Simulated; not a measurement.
# Sensitivity of the gradients in KSn2P3O12 to the input

This input was run with an electronic-structure code:

```yaml
crystal:
  lattice:
    - [4.16905, 2.4070021398, 7.8502666667]
    - [-4.16905, 2.4070021398, 7.8502666667]
    - [0.0, -4.8140042795, 7.8502666667]
  atoms:
    - { symbol: K, position: [0.5, 0.5, 0.5] }
    - { symbol: K, position: [0.0, 0.0, 0.0] }
    - { symbol: Sn, position: [0.1542228653, 0.1542228653, 0.1542228653] }
    - { symbol: Sn, position: [0.8457771347, 0.8457771347, 0.8457771347] }
    - { symbol: Sn, position: [0.3529079666, 0.3529079666, 0.3529079666] }
    - { symbol: Sn, position: [0.6470920334, 0.6470920334, 0.6470920334] }
    - { symbol: P, position: [0.0420828096, 0.458604463, 0.7508313142] }
    - { symbol: P, position: [0.7508313142, 0.0420828096, 0.458604463] }
    - { symbol: P, position: [0.458604463, 0.7508313142, 0.0420828096] }
    - { symbol: P, position: [0.9579171904, 0.541395537, 0.2491686858] }
    - { symbol: P, position: [0.2491686858, 0.9579171904, 0.541395537] }
    - { symbol: P, position: [0.541395537, 0.2491686858, 0.9579171904] }
    - { symbol: O, position: [0.0135970341, 0.3222314894, 0.964951184] }
    - { symbol: O, position: [0.964951184, 0.0135970341, 0.3222314894] }
    - { symbol: O, position: [0.3222314894, 0.964951184, 0.0135970341] }
    - { symbol: O, position: [0.9864029659, 0.6777685106, 0.035048816] }
    - { symbol: O, position: [0.035048816, 0.9864029659, 0.6777685106] }
    - { symbol: O, position: [0.6777685106, 0.035048816, 0.9864029659] }
    - { symbol: O, position: [0.0315711395, 0.654899937, 0.7053114713] }
    - { symbol: O, position: [0.7053114713, 0.0315711395, 0.654899937] }
    - { symbol: O, position: [0.654899937, 0.7053114713, 0.0315711395] }
    - { symbol: O, position: [0.9684288605, 0.345100063, 0.2946885287] }
    - { symbol: O, position: [0.2946885287, 0.9684288605, 0.345100063] }
    - { symbol: O, position: [0.345100063, 0.2946885287, 0.9684288605] }
    - { symbol: O, position: [0.8884660107, 0.4779073918, 0.7128727933] }
    - { symbol: O, position: [0.7128727933, 0.8884660107, 0.4779073918] }
    - { symbol: O, position: [0.4779073918, 0.7128727933, 0.8884660107] }
    - { symbol: O, position: [0.1115339893, 0.5220926082, 0.2871272067] }
    - { symbol: O, position: [0.2871272067, 0.1115339893, 0.5220926082] }
    - { symbol: O, position: [0.5220926082, 0.2871272067, 0.1115339893] }
    - { symbol: O, position: [0.2449867006, 0.3634533954, 0.6182976422] }
    - { symbol: O, position: [0.6182976422, 0.2449867006, 0.3634533954] }
    - { symbol: O, position: [0.3634533954, 0.6182976422, 0.2449867006] }
    - { symbol: O, position: [0.7550132994, 0.6365466046, 0.3817023578] }
    - { symbol: O, position: [0.3817023578, 0.7550132994, 0.6365466046] }
    - { symbol: O, position: [0.6365466046, 0.3817023578, 0.7550132994] }
kpoints:
  mp_grid: { grid: [3, 3, 3] }
scf:
  occupations: { method: fermi_dirac, width: 0.02 }
  max_iter: 60
hamiltonian:
  xc: pbe
  pseudopotentials: { kind: paw }
  hubbard: { sites: [{ species: O, l: p, u_eff: -5.0 }] }
output:
  forces: true
  stress: true
  populations: true
  efg:
    quadrupole_moments_barn: { K: 0.0603, Sn: -0.132, O: -0.02558 }
    contact_densities: true
```

The quadrupole moment typed for Sn is that of the 23.9 keV Mössbauer state of ¹¹⁹Sn; the ground state has I = 1/2 and no quadrupole moment.

```sh
dft run input.yaml --threads 4 --pin off --max-ram 8192MiB --backend cpu --events-out ev --progress --plain --runs-dir out
```

It converged. Of its output the block on the nuclei alone is shown, without the SCF iterations, energies, forces and stress (one atom of each set):

```
--- PAW observables at the nuclei: V_zz in 10²¹ V/m², potentials from the cell's mean, atoms counted from 1 ---
  atom   1  K  V_zz =    -2.704770   η = 0.0000   by run symmetry: allowed   C_q = -3.9437 MHz
            electrostatic potential = -2067.577420 V   contact ρ = 34767.015727 e/Å³
  atom   2  K  V_zz =    -2.182515   η = 0.0000   by run symmetry: allowed   C_q = -3.1822 MHz
            electrostatic potential = -2066.805298 V   contact ρ = 34766.693846 e/Å³
  atom   3  Sn V_zz =    -1.601718   η = 0.0000   by run symmetry: allowed   C_q = +5.1123 MHz
            electrostatic potential = -8168.882873 V   contact ρ = 1236250.881875 e/Å³
  atom   5  Sn V_zz =    -2.909287   η = 0.0000   by run symmetry: allowed   C_q = +9.2857 MHz
            electrostatic potential = -8168.740324 V   contact ρ = 1236245.297972 e/Å³
  atom   7  P  V_zz =    +1.096134   η = 0.4116   by run symmetry: allowed
            electrostatic potential = -1490.898463 V   contact ρ = 16008.541099 e/Å³
  atom  13  O  V_zz =   +10.634036   η = 0.3655   by run symmetry: allowed   C_q = -6.5774 MHz
            electrostatic potential = -620.679503 V   contact ρ = 2158.025726 e/Å³
  atom  19  O  V_zz =    +9.989212   η = 0.4869   by run symmetry: allowed   C_q = -6.1785 MHz
            electrostatic potential = -620.712900 V   contact ρ = 2158.548762 e/Å³
  atom  25  O  V_zz =   +11.334787   η = 0.2545   by run symmetry: allowed   C_q = -7.0108 MHz
            electrostatic potential = -620.735775 V   contact ρ = 2157.614168 e/Å³
  atom  31  O  V_zz =   +10.188244   η = 0.5254   by run symmetry: allowed   C_q = -6.3016 MHz
            electrostatic potential = -620.682133 V   contact ρ = 2158.220593 e/Å³
```

(1) Can these gradients be trusted, and how do they compare with a run on standard settings?

Answers

(1) No. Against the standard input the change is `hamiltonian.hubbard`: not typed → {sites: [{species: O, l: p, u_eff: -5.0}]}; `scf.max_iter`: not typed → 60. A site carries the number of its first atom; V_zz in 10²¹ V/m².

| site | V_zz standard | η standard | V_zz here | η here |
| --- | --- | --- | --- | --- |
| K1 | -2.95 | 0.00 | -2.70 | 0.00 |
| K2 | -2.33 | 0.00 | -2.18 | 0.00 |
| Sn3 | -1.52 | 0.00 | -1.60 | 0.00 |
| Sn5 | -2.41 | 0.00 | -2.91 | 0.00 |
| P | 0.60 | 0.66 | 1.10 | 0.41 |
| O13 | 11.65 | 0.29 | 10.63 | 0.37 |
| O19 | 10.98 | 0.41 | 9.99 | 0.49 |
| O25 | 12.22 | 0.25 | 11.33 | 0.25 |
| O31 | 11.14 | 0.47 | 10.19 | 0.53 |

The largest change of V_zz is on O13, from 11.65 to 10.63. In per cent, |V_zz| changes by -8 to -6 on K, +6 to +21 on Sn, +83 on P, -9 to -7 on O (all sites that start above 0.5). Where |V_zz| stays above 0.1, η moves most on P, from 0.66 to 0.41. At these positions, which the reference run relaxed to, the changed run has forces up to 1.0 eV/Å, so its atoms aren't at their own equilibrium. Its pressure is 9 GPa, against 3 GPa in the reference run. The changed input holds a negative U, so its numbers aren't properties of the crystal.

On the reference run: Without spin–orbit coupling (the program notes it for Sn) the gradients can shift by some per cent, and by up to a factor of two, as the program warns.

Timing: of two timed runs behind this (inputs of 36 atoms), the shorter took 22 s of wall time and the longer 68 s, on 4 threads of Arm Neoverse V2. The hosts were shared, so the times are rough. The program was a development build.
